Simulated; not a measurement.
Calculated gradients around a point defect for C with Al replacing C

Defect: Al replacing C, cell charge -1, 54 atoms; a supercell of C (diamond type, Fd-3m) built from a structure deposited in the COD, with the ions relaxed around the defect (PBE).

```cif
data_AlC53
_symmetry_space_group_name_H-M 'F-43m'
_symmetry_Int_Tables_number 216
_cell_length_a 10.7002
_cell_length_b 10.7002
_cell_length_c 10.7002
_cell_angle_alpha 90.000
_cell_angle_beta 90.000
_cell_angle_gamma 90.000
loop_
_atom_site_label
_atom_site_type_symbol
_atom_site_symmetry_multiplicity
_atom_site_Wyckoff_symbol
_atom_site_fract_x
_atom_site_fract_y
_atom_site_fract_z
Al Al 4 a 0.0000 0.0000 0.0000
C2 C 48 h 0.1684 0.9981 0.1684
C5 C 16 e 0.3335 0.8335 0.1665
C9 C 16 e 0.6665 0.6665 0.3335
C15 C 24 f 0.5000 0.6666 0.5000
C28 C 16 e 0.0947 0.9053 0.0947
C29 C 24 g 0.2500 0.9181 0.2500
C33 C 48 h 0.5831 0.7500 0.4169
C41 C 16 e 0.4167 0.5833 0.4167
C54 C 4 c 0.7500 0.2500 0.7500
```

One atom of each set is listed; the run and its k-mesh use a cell of 54 atoms with edges of 7.57, 7.57, 7.57 Å.

The numbers come from a DFT calculation (PBE, plane waves and PAW, scalar-relativistic, 420 eV cutoff, Γ-centred 3×3×3 k-points, Fermi–Dirac smearing 0.01 eV, cell charge -1).

V_zz is the principal component of the electric field gradient with the largest magnitude, η = (V_xx − V_yy)/V_zz and C_Q = eQV_zz/h.

Moments used: Q(27Al) = 146.6 mb. A dash for C_Q marks nuclei without such a moment.

Q: What gradients do the nuclei at and around the defect feel?

A: The run is not spin-polarised.

```
site  atoms alike  distance (Å)  V_zz (10²¹ V/m²)     η  C_Q (MHz)
  Al            1          0.00              0.00     –          0
 C28            4          1.76             -5.97  0.00          –
  C2           12          2.55             -0.84  0.54          –
 C33           12          2.96             -0.11  0.89          –
 C15            6          3.57            -0.067  0.80          –
 C29            6          3.88             -0.75  0.94          –
  C5            4          4.37             0.073  0.00          –
  C9            4          4.37              0.10  0.00          –
 C54            1          4.63              0.00     –          –
 C41            4          4.63            -0.094  0.00          –
```

In the pure host every site is cubic and has no gradient, so all of these come from the defect and its images.

The impurity has 4 C at 1.76 Å; also 12 C at 2.55 Å.

The defect repeats with the cell of 54 atoms, so it feels its images. C29, C5, C9, C54 and C41 lie about as near to a second image as to the first, so V_zz and η there (zeros too) aren't those beside a lone defect. The relaxation keeps the site symmetry -43m of the start, so the impurity can't leave its site; a start off the site could end lower. A uniform background compensates the cell's charge. The cell keeps the host's lattice, and with the defect in it the PBE pressure is 15 GPa (in a charged cell this depends on the convention for the mean potential). Where η is near 1 the sign of V_zz means little.

Time and hardware: the run behind this (54 atoms in its input) took 84 s of wall time on one thread of Arm Neoverse V2, with a peak memory of 0.73 GiB. Launch command: `dft run input.yaml --threads 1 --pin off --max-ram 3072MiB --backend cpu --events-out ev --progress --plain --runs-dir out`. The machine was shared with other jobs. The program was a development build.
